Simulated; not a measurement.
## KNbO3 (Amm2)

All numbers below come from DFT r2SCAN, scalar-relativistic, plane waves, PAW.

Cutoff 500 eV; k points 8×8×8 on the computed 5-atom cell (Γ-centred); Gaussian smearing, width 0.02 eV; no spin polarisation.

The structure is relaxed at this level of theory with its symmetry kept.

```yaml
crystal:
  lattice:
    - [4.05093, 0.00000, -0.00580]
    - [0.00000, 3.96569, 0.00000]
    - [-0.01305, 0.00000, 4.05085]
  atoms:
    - { symbol: K, position: [0.88316, 0.00000, 0.89940] }
    - { symbol: Nb, position: [0.36860, 0.50000, 0.41397] }
    - { symbol: O, position: [0.40578, 0.00000, 0.37682] }
    - { symbol: O, position: [0.90717, 0.50000, 0.38270] }
    - { symbol: O, position: [0.39989, 0.50000, 0.87541] }
```

Formation energy from the elements' standard states (uncorrected)?

-2.777 eV/atom.

Generalised Kohn–Sham band gap?

2.50 eV, indirect from T to Γ.

Löwdin character of the top 1 eV of the valence band?

O 2p 97 %.

Löwdin character of the lowest 1 eV of the conduction band?

Nb 4d 81 %, O 2p 16 %.

Electron masses at the edge by Cartesian direction of the computed cell, whose vectors are (4.051, 0.000, -0.006), (0.000, 3.966, 0.000), (-0.013, 0.000, 4.051) Å (m_e; degenerate bands sorted by energy; no spin-orbit coupling)?

x: 0.73; y: 0.34; z: 0.73.

Hole masses at the edge by Cartesian direction of the computed cell, whose vectors are (4.051, 0.000, -0.006), (0.000, 3.966, 0.000), (-0.013, 0.000, 4.051) Å (m_e; degenerate bands sorted by energy; no spin-orbit coupling)?

x: 2.0, 1.7; y: 1.1, 1.1; z: 2.0, 1.7.

Bader charges (e)?

K (1 in the cell) 0.84, Nb (1 in the cell) 2.85, O (1 in the cell) -1.25, O (2 in the cell) -1.22.

Cost: 3 runs of about 7.1 core-minutes in all, on Arm Neoverse V2 (shared hosts).